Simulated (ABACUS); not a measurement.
Crystal: CaGe2.

```
Ge Ca
1.0
     1.98769    1.14759    5.24761
    -1.98769    1.14759    5.24761
     0.00000   -2.29518    5.24761
Ge Ca
2 1
Direct
  0.20148 0.20148 0.20148
  0.79852 0.79852 0.79852
  0.00000 0.00000 0.00000
```

The cell comes from a database or a generator and needn't be the stable form of this composition.

| Property | Result |
| --- | --- |
| Program | ABACUS 3.10.1 |
| Task | single point |
| Functional | PBE |
| Potentials or basis | PseudoDojo NC SR 0.4.1 PBE standard |
| Cutoff | 1361 eV |
| Density cutoff | 5442 eV |
| Basis | DZP LCAO (the cutoffs set its grid) |
| k mesh | 8 × 8 × 8 |
| Occupations | fermi-dirac, width 0.05 eV |
| Spin | no spin polarisation |

On this cell: pressure 1.9 GPa; largest force 0.290 eV/Å; band gap on the k mesh none (metal or under the smearing width).

The same run follows on a disturbed copy (atoms moved at random, drawn with an rms of 0.05 Å):

```
Ge Ca
1.0
     1.98769    1.14759    5.24761
    -1.98769    1.14759    5.24761
     0.00000   -2.29518    5.24761
Ge Ca
2 1
Direct
  0.19974 0.21388 0.18977
  0.79765 0.80482 0.80045
  0.00175 0.00168 0.99989
```

Task: What does the disturbed cell give?

Result: The energy (extrapolated to zero smearing) moves by +9.0 meV/atom; pressure 2.3 GPa; largest force 0.693 eV/Å; band gap on the k mesh none (metal or under the smearing width).

Forces in eV/Å, atoms in the order of the input:
```
Ge   0.148 -0.315  0.599
Ge  -0.100  0.282 -0.597
Ca  -0.048  0.034 -0.002
```

Stress tensor (GPa, compression positive):
```
 2.79 -0.21  0.17
-0.21  1.72 -0.41
 0.17 -0.41  2.42
```

Caveats: the atomic orbitals were generated for these runs and aren't a published set; the basis of atomic orbitals isn't converged, which shifts pressures, moduli and gaps.

Of two timed runs behind this (PBE single point; inputs of 3 atoms), the shorter took 17 s of wall time and the longer 21 s, on 4 MPI ranks of AMD EPYC 7B13 (Zen 3). Launch command: `OMP_NUM_THREADS=1 mpirun -np 4 abacus > log`. The hosts were shared with other jobs, which can slow a run.
